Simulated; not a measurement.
## LaSi3Ir with basis.ecutwfc, scf.max_iter changed

Level of theory: PBE, no spin polarisation, scalar-relativistic; plane waves to 420 eV (PAW set soft_2), k-mesh 3×3×3. These are the settings of the reference run.

Cell:

```
cell
1.0
    -6.4502    2.1501    4.9447
     2.1501    6.4502   -4.9447
    -2.1501   -6.4502   -4.9447
La Si Ir
5 15 5
Direct
  0.2000 0.4013 0.8013
  0.6000 0.2013 0.4013
  0.4000 0.8013 0.6013
  0.0000 0.0013 0.0013
  0.8000 0.6013 0.2013
  0.3000 0.3377 0.4377
  0.7000 0.1377 0.0377
  0.5000 0.7377 0.2377
  0.1000 0.9377 0.6377
  0.9000 0.5377 0.8377
  0.9000 0.0377 0.3377
  0.3000 0.8377 0.9377
  0.1000 0.4377 0.1377
  0.7000 0.6377 0.5377
  0.5000 0.2377 0.7377
  0.0000 0.5879 0.5879
  0.4000 0.3879 0.1879
  0.2000 0.9879 0.3879
  0.8000 0.1879 0.7879
  0.6000 0.7879 0.9879
  0.0000 0.3459 0.3459
  0.4000 0.1459 0.9459
  0.2000 0.7459 0.1459
  0.8000 0.9459 0.5459
  0.6000 0.5459 0.7459
```

The reference run of this cell is solved again as a single point with these keys changed:

| key | reference run | changed run |
| --- | --- | --- |
| basis.ecutwfc | 420 | 40 Ry/bohr |
| scf.max_iter | not typed | 50 |

Q: Does this change matter?

A: It is refused before the calculation starts. Message: Error: YAML parse error: error: line 33 column 12: unknown unit factor `Ry/bohr`
  --> <input>:33:12
   |
31 |     - { symbol: Ir, position: [0.6, 0.5459081292, 0.7459081292] }
32 | basis:
33 |   ecutwfc: "40 Ry/bohr"
   |            ^ unknown unit factor `Ry/bohr`
34 |   xc_grid: 2
35 | kpoints:
   |
